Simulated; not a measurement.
**A run on SnO that went wrong**

Someone meant to compute SnO with PBE, plane waves and PAW and wrote this input.

```yaml
crystal:
  lattice:
    - [2.736912, -2.737796, 0.0]
    - [2.736912, 2.737796, 0.0]
    - [0.0, 0.0, 10.22196]
  atoms:
    - { symbol: Sn, position: [0.736547, 0.263453, 0.863858] }
    - { symbol: Sn, position: [0.263453, 0.736547, 0.136142] }
    - { symbol: Sn, position: [0.763453, 0.236547, 0.363858] }
    - { symbol: Sn, position: [0.236547, 0.763453, 0.636142] }
    - { symbol: O, position: [0.261944, 0.238056, 0.25] }
    - { symbol: O, position: [0.738056, 0.761944, 0.75] }
    - { symbol: O, position: [0.238056, 0.261944, 0.75] }
    - { symbol: O, position: [0.761944, 0.738056, 0.25] }
basis:
  ecutwfc: 420
kpoints:
  mp_grid: { grid: [10, 10, 4] }
hamiltonian:
  xc: pbe
  hubbard: { sites: [{ species: O, l: f, u_eff: 4.0 }] }
scf:
  occupations: { method: gaussian, width: 0.02 }
output:
  forces: true
  stress: true
  eigenvalues: true
```

Command:

```bash
dft run input.yaml --threads 2 --pin off --max-ram 5120MiB --backend cpu --events-out ev --progress --plain --runs-dir out
```

Output, shortened:

```text
Error: inconsistent input (hamiltonian.hubbard.sites[].l, hamiltonian.hubbard.sites[].shell): the file of O doesn't list 4f, and it can't be added: PBE doesn't bind the shell 4f of the free atom, whose level lies at +1.15 eV. Type an atom or ion with it (hamiltonian.pseudopotentials.projection_atoms), take another file or name another shell
```

**Question.** Name the fault and the cure.

**Answer.** The fault is a Hubbard U on a shell that the atom lacks. The term needs an orbital to project on. The cure is the entry removed.

Fix:

```diff
 hamiltonian:
-  hubbard: { sites: [{ species: O, l: f, u_eff: 4.0 }] }
```

Result of the mended run: a pressure of -0.39 GPa, a largest force of 0.096 eV/Å, a gap on the mesh of 0.53 eV.

The mended run took 72 s on 2 threads of Intel(R) Xeon(R) Processor @ 2.50GHz (Skylake/Cascade Lake), on a shared host, peak memory 0.73 GiB.

This form isn't the usual stable structure of the compound.